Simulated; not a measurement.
## CaSnF6 (Fm-3m), zone-centre modes

The calculation used an electronic-structure code, DFT PBEsol, scalar-relativistic, plane waves, PAW. Settings: plane waves to 420 eV, k-mesh 6×6×6 (Γ-centred), Gaussian smearing 0.05 eV. No spin polarisation.

The undisturbed cell (relaxed at this level; it needn't be the usual structure):

```
Ca Sn F
1.0
     0.00000    4.21377    4.21377
     4.21377    0.00000    4.21377
     4.21377    4.21377    0.00000
Ca Sn F
1 1 6
Cartesian
  0.0000 0.0000 0.0000
  4.2138 4.2138 4.2138
  4.2138 4.2138 6.1899
  4.2138 6.1899 4.2138
  4.2138 4.2138 2.2377
  6.1899 4.2138 4.2138
  2.2377 4.2138 4.2138
  4.2138 2.2377 4.2138
```

Harmonic modes by finite displacements of 0.02 Å, without the LO–TO term.

At this geometry, is the structure stable against these modes?

No: 3 modes are unstable, the strongest at 14i cm⁻¹.

List the wavenumbers in cm⁻¹.

14i, 14i, 14i, 0, 0, 0, 130, 130, 130, 181, 181, 181, 222, 222, 222, 274, 274, 274, 474, 474, 547, 547, 547, 609.

Cost: 1 run of about 1.8 core-minutes, on Arm Neoverse V1 (shared hosts).